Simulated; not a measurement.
**HfCo$_{2}$: all-electron results**

```xyz
6
Lattice="0.0000 3.4490 3.4490 3.4490 0.0000 3.4490 3.4490 3.4490 0.0000" Properties=species:S:1:pos:R:3 pbc="T T T"
Hf    3.4490    3.4490    3.4490
Hf    5.1735    5.1735    5.1735
Co    0.8622    0.8622    0.8622
Co    0.8622    2.5867    2.5867
Co    2.5867    2.5867    0.8622
Co    2.5867    0.8622    2.5867
```

Atom numbers follow the list: Hf1, Hf2, Co3, Co4, Co5, Co6.

The cell is COD entry 1524140, as deposited and not checked against the literature; nothing was relaxed.

The magnetic state is the one reached from the start moments; no search over orders was made, so it needn't be the ground state.

No spin–orbit coupling, which matters for the heavy atoms here.

Methods: DFT, PBE, all-electron LAPW, scalar-relativistic; DFT, PBE, PAW with the program's default frozen-core files, scalar-relativistic; DFT, PBE, all-electron PAW with datasets made for the crystal, scalar-relativistic.

For LAPW: a Γ-centred 7×7×7 k mesh, Fermi–Dirac smearing of 0.05 eV, basis error target 1 meV/atom, spin-polarised from start moments Co3 2, Co4 2, Co5 2, Co6 2 μB. PAW takes a cutoff of 420 eV at this cell. The crystal-made all-electron datasets (AE datasets) take a cutoff of 400 eV at this cell. The runs share mesh, smearing and spin set-up. Values come from LAPW unless marked.

```yaml
Moment_of_the_cell: 2.58 μB
Pressure_at_this_cell: -0.95 GPa
Contact_hyperfine_fields_crystal-made_datasets: Hf1 17.7, Co3 -7.6 T, core polarisation included, positive along the moment of the spin-up electrons
Density_of_states_at_the_Fermi_level_0.2_eV_bin: 8.72 states/eV per cell
Moments_in_the_spheres: Hf1 -0.14, Co3 0.78 μB
Volume_per_atom: 92.3 bohr³
```

**Question.** Bader charges (from the PAW run): what does the calculation give?

**Answer.** Hf1 +1.32, Co3 -0.66 e.

**Question.** Löwdin charges (with 0.93 e of the cell spilling out of the atomic basis, so their sizes and signs hang on that basis): what does the calculation give?

**Answer.** Hf1 -0.15, Co3 0.31 e.

**Question.** Band gap: what does the calculation give?

**Answer.** none: bands cross the Fermi level, a metal.

Run times: 3 timed runs behind this (inputs of 6 atoms) took 37 s to 2.6 min of wall time each, on 2 threads (processor not recorded). The program was a development build.
